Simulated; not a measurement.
## Defect calculation, host Bi2Te3

Level of theory: DFT PBE, scalar-relativistic, plane waves, PAW. Run with 420 eV cutoff, 2×2×2 k-mesh, Gaussian smearing of 0.01 eV, collinear spin.

Host crystal, relaxed:

```cif
data_structure
_symmetry_space_group_name_H-M 'P 1'
_symmetry_Int_Tables_number 1
_cell_length_a 11.0218
_cell_length_b 11.0218
_cell_length_c 11.0218
_cell_angle_alpha 23.275
_cell_angle_beta 23.275
_cell_angle_gamma 23.275
_cell_volume 183.54
loop_
_atom_site_label
_atom_site_type_symbol
_atom_site_fract_x
_atom_site_fract_y
_atom_site_fract_z
_atom_site_occupancy
Bi1 Bi 0.60277 0.60277 0.60277 1
Bi2 Bi 0.39723 0.39723 0.39723 1
Te1 Te 0.78402 0.78402 0.78402 1
Te2 Te 0.00000 0.00000 0.00000 1
Te3 Te 0.21598 0.21598 0.21598 1
```

Supercell of 35 atoms, rows in host cell vectors: 1 2 -3; -2 3 -1; 0 2 -1. Atoms relax at the host's cell from a start displaced at random by 0.06 Å near the defect, so other minima may exist. The cell is small, so energies carry finite-size errors of tenths of an eV. The host's Kohn–Sham gap is 0.54 eV. Atoms are taken from and returned to the elements' standard states.

Spin-orbit coupling is left out, which matters for the bands and energies of heavy elements. The starting moments were lost, and the run ended without a moment.

The defect is an interstitial at (0.292, 0.312, 0.312) of the host cell.

| charge | E_f at the valence band top (eV) | moment (μB) | largest move (Å) | atoms near the site |
| --- | --- | --- | --- | --- |
| 0 | 2.52 | 0.00 | 1.50 | 1 Bi at 3.04 Å, 2 Te at 3.04 Å, 1 Te at 3.05 Å |

(1) Which element is it? Judge by the nearest distance in charge 0 and covalent radii.
A. Br
B. Cu
C. N
D. S
E. Bi

## Answers

(1) E. The nearest neighbour is Bi at 3.04 Å, and the summed covalent radii with Bi are 2.96 Å for Bi, 2.68 Å for Br, 2.80 Å for Cu, 2.19 Å for N, 2.53 Å for S, so Bi fits best. Bonds can miss such sums by a tenth of an ångström or more.

Timing: 4 of the runs behind this (inputs of 2 to 36 atoms) took 10 s to 34 min of wall time each, on 1 to 4 threads of Intel Xeon 6975P-C (Granite Rapids), where recorded. Of these: PBE single point (35 atoms), 20 s on 4 threads; PBE relaxation (36 atoms), 34 min on 4 threads. Launch command of the longest: `dft run input.yaml --threads 4 --pin off --max-ram 10240MiB --backend cpu --events-out ev --progress --plain --runs-dir out`. This isn't a like-for-like benchmark. Some machines were shared, so the times are rough. The program was a development build.
